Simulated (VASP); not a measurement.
A run of VASP 6.6.1 is set up as follows.

INCAR

```
SYSTEM = AgI
PREC = Accurate ; ENCUT = 520
EDIFF = 1E-6 ; ISMEAR = 0
SIGMA = 0.02 ; LREAL = .FALSE.
LASPH = .TRUE. ; NELM = 80
ALGO = Normal ; ISIF = 2
LWAVE = .FALSE. ; LCHARG = .FALSE.
LMAXMIX = 4 ; GGA = PE
```

File KPOINTS:

```
Automatic mesh
0
G
  8 8 4
  0 0 0
```

POSCAR

```
AgI
1.0
    4.5900000000      0.0000000000      0.0000000000
   -2.2950000000      3.9750566034      0.0000000000
    0.0000000000      0.0000000000      7.5200000000
I Ag
2 2
Direct
    0.3333333333      0.6666666667      0.5000000000
    0.6666666667      0.3333333333      0.0000000000
    0.3333333333      0.6666666667      0.1300000000
    0.6666666667      0.3333333333      0.6300000000
```

File KPOINTS_OPT:

```
path GMKGALHA,LM,KH
20
line-mode
reciprocal
 0.0000000000  0.0000000000  0.0000000000  G
 0.5000000000  0.0000000000  0.0000000000  M

 0.5000000000  0.0000000000  0.0000000000  M
 0.3333333333  0.3333333333  0.0000000000  K

 0.3333333333  0.3333333333  0.0000000000  K
 0.0000000000  0.0000000000  0.0000000000  G

 0.0000000000  0.0000000000  0.0000000000  G
 0.0000000000  0.0000000000  0.5000000000  A

 0.0000000000  0.0000000000  0.5000000000  A
 0.5000000000  0.0000000000  0.5000000000  L

 0.5000000000  0.0000000000  0.5000000000  L
 0.3333333333  0.3333333333  0.5000000000  H

 0.3333333333  0.3333333333  0.5000000000  H
 0.0000000000  0.0000000000  0.5000000000  A

 0.5000000000  0.0000000000  0.5000000000  L
 0.5000000000  0.0000000000  0.0000000000  M

 0.3333333333  0.3333333333  0.0000000000  K
 0.3333333333  0.3333333333  0.5000000000  H
```

Potentials or basis: VASP PAW PBE potentials, release 64 (I, Ag).

Run with:

```console
$ cat potpaw_PBE.64/I/POTCAR potpaw_PBE.64/Ag/POTCAR > POTCAR
$ mpirun -np 1 vasp_std > vasp.out
```

Q: Estimate the band gap along the path.

A: 1.38 eV, direct.

Q: Predict the band gap on the k mesh.

A: 1.38 eV, direct.

Levels at the corners of the path, in eV from the valence-band top:
```
point  band 14  band 15  band 16  band 17  band 18  band 19  band 20  band 21  band 22
    Γ    -0.75    -0.75    -0.03     0.00     0.00     1.38     2.70     5.77     5.78
    M    -2.57    -2.19    -1.79    -1.04    -0.67     3.34     3.62     4.81     5.90
    M    -2.57    -2.19    -1.79    -1.04    -0.67     3.34     3.62     4.81     5.90
    K    -2.59    -2.56    -1.52    -1.52    -1.26     4.34     4.51     4.51     6.80
    K    -2.59    -2.56    -1.52    -1.52    -1.26     4.34     4.51     4.51     6.80
    Γ    -0.75    -0.75    -0.03     0.00     0.00     1.38     2.70     5.77     5.77
    Γ    -0.75    -0.75    -0.03     0.00     0.00     1.38     2.70     5.77     5.77
    A    -1.69    -0.38    -0.38    -0.38    -0.38     2.69     2.69     5.67     5.67
    A    -1.69    -0.38    -0.38    -0.38    -0.38     2.69     2.69     5.67     5.67
    L    -2.79    -1.23    -1.23    -1.22    -1.22     3.25     3.25     4.91     4.91
    L    -2.79    -1.23    -1.23    -1.22    -1.22     3.25     3.25     4.91     4.91
    H    -2.75    -1.90    -1.90    -1.13    -1.13     3.93     3.93     5.66     5.66
    H    -2.75    -1.90    -1.90    -1.13    -1.13     3.93     3.93     5.66     5.66
    A    -1.69    -0.38    -0.38    -0.38    -0.38     2.69     2.69     5.67     5.67
    L    -2.79    -1.23    -1.23    -1.22    -1.22     3.25     3.25     4.91     4.91
    M    -2.57    -2.19    -1.79    -1.04    -0.67     3.34     3.62     4.81     5.90
    K    -2.59    -2.56    -1.52    -1.52    -1.26     4.34     4.51     4.51     6.81
    H    -2.75    -1.90    -1.90    -1.13    -1.13     3.93     3.93     5.66     5.66
```

Caveat: spin-orbit coupling is left out, which moves the levels of the heavy elements. As with any semilocal functional, this PBE gap is likely too small.

Cost: the PBE band structure behind this (4 atoms in its input) took 5.3 min (wall time) on one MPI rank of AMD EPYC 7R13 (Zen 3). The host was shared with other jobs, which can slow a run.
